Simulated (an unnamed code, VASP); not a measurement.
LiBr: VASP beside the unnamed code

The input INCAR:

```
ALGO = Normal
EDIFF = 1E-6
ENCUT = 520
GGA = PS
ISIF = 2
ISMEAR = 0
LASPH = True
LCHARG = True
LELF = True
LREAL = False
LVHAR = True
LWAVE = False
NBANDS = 18
NELM = 100
PREC = Accurate
SIGMA = 0.02
```

Contents of KPOINTS:

```
k-points
0
Gamma
  6 6 4
```

Contents of POSCAR:

```
LiBr
1.0
    3.9028219662      0.0000000000      0.0000000000
   -1.9514109831      3.3799429692      0.0000000000
    0.0000000000      0.0000000000      6.7116311087
Li Br
2 2
Direct
    0.6666666700      0.3333333300      0.9142260711
    0.3333333300      0.6666666700      0.4142260711
    0.6666666700      0.3333333300      0.4607719289
    0.3333333300      0.6666666700      0.9607719289
```

Input for the unnamed code:

```yaml
crystal:
  lattice:
    - [3.9028219662, 0.0, 0.0]
    - [-1.9514109831, 3.3799429692, 0.0]
    - [0.0, 0.0, 6.7116311087]
  atoms:
    - { symbol: Li, position: [0.66666667, 0.33333333, 0.9142260711] }
    - { symbol: Li, position: [0.33333333, 0.66666667, 0.4142260711] }
    - { symbol: Br, position: [0.66666667, 0.33333333, 0.4607719289] }
    - { symbol: Br, position: [0.33333333, 0.66666667, 0.9607719289] }
basis:
  ecutwfc: 420
kpoints:
  mp_grid: { grid: [6, 6, 4] }
hamiltonian:
  xc: pbesol
scf:
  occupations: { method: gaussian, width: 0.02 }
output:
  forces: true
  stress: true
  eigenvalues: true
  populations: true
```

Alike in both runs: task single point; functional PBEsol; k mesh 6 × 6 × 4; occupations gaussian, width 0.02 eV; no spin polarisation.

```csv
,VASP,unnamed code
version,VASP 6.6.1,unnamed code
potentials or method,"VASP PAW PBE potentials, release 64 (Li_sv, Br)","scalar-relativistic, plane waves, PAW"
plane-wave cutoff (eV),520,420
valence electrons in the cell,20,20
```

|  | VASP | unnamed code | unnamed code less VASP |
| --- | --- | --- | --- |
| gap on the k mesh at the Fermi level (eV) | 4.95 | 4.95 | -0.001 |
| least direct gap on the mesh (eV) | 4.95 | 4.95 | -0.001 |
| rms of the force components (eV/Å) | 0.225 | 0.220 | -0.0049 |

Atom by atom the forces differ by 0.005 eV/Å (rms over components).

Caveats: the PAW data sets were made with another functional, which shifts forces and pressure a little (VASP).

Run times:

|  | VASP | unnamed code |
| --- | --- | --- |
| wall time | not given | 4.5 s |
| run on | 1 core | 1 thread |
| processor | Intel Xeon Platinum 8559C (Emerald Rapids) | not recorded |
| launch command | `mpirun -np 1 vasp_std > vasp.out` | `dft run input.yaml --threads 1 --pin off --max-ram 1331MiB --backend cpu --events-out ev --progress --plain --runs-dir out` |

Each run was timed once on a shared host, so it is rough. A time includes anything else that the run computed. The unnamed code was a development build.
